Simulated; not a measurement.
Hg: one input, then a changed one

The cell comes from COD entry 1538509, which wasn't checked; take it as a given geometry.

First run: DFT, PBE, all-electron PAW with datasets made for the crystal, scalar-relativistic.

Command: `dft run input.yaml --threads 1 --pin off --max-ram 4096MiB --backend cpu --events-out ev --progress --plain --runs-dir out` The run took 25 s on 1 thread of Arm Neoverse V2, with other jobs on the host, peak memory 0.54 GiB.

```yaml
crystal:
  lattice:
    - [4.5400020208, 0.0, 0.0]
    - [-2.2700010104, 3.9317570832, 0.0]
    - [0.0, 0.0, 3.87]
  atoms:
    - { symbol: Hg, position: [0.3333333333, 0.6666666667, 0.5] }
    - { symbol: Hg, position: [0.0, 0.0, 0.0] }
    - { symbol: Hg, position: [0.6666666667, 0.3333333333, 0.5] }
kpoints:
  mp_grid: { grid: [8, 8, 9] }
  band_path:
    path:
      - [0.0, 0.0, 0.0]
      - [0.5, 0.0, 0.0]
      - [0.3333333333, 0.3333333333, 0.0]
      - [0.0, 0.0, 0.0]
      - [0.0, 0.0, 0.5]
      - [0.5, 0.0, 0.5]
      - [0.3333333333, 0.3333333333, 0.5]
      - [0.0, 0.0, 0.5]
      - [0.5, 0.0, 0.5]
    npoints: 8
scf:
  occupations: { method: fermi_dirac, width: 0.05 }
hamiltonian:
  xc: pbe
  pseudopotentials: { kind: all_electron, datasets: crystal }
output:
  forces: true
  stress: true
  eigenvalues: true
  efg: { contact_densities: true }
```

Result: converged; pressure 13.09 GPa; no gap on the k mesh; 9 SCF iterations.

No spin–orbit coupling, which matters for the heavy atoms here.

The input is then changed:

```diff
@@ -9,5 +9,5 @@
     - { symbol: Hg, position: [0.6666666667, 0.3333333333, 0.5] }
 kpoints:
-  mp_grid: { grid: [8, 8, 9] }
+  mp_grid: { grid: [3, 3, 3] }
   band_path:
     path:
```

Task: Predict the outcome of the changed run.

Result: It converged; energy at zero smearing +18.5 meV/atom from the first run; pressure 11.18 GPa; no gap on the k mesh; 8 SCF iterations.
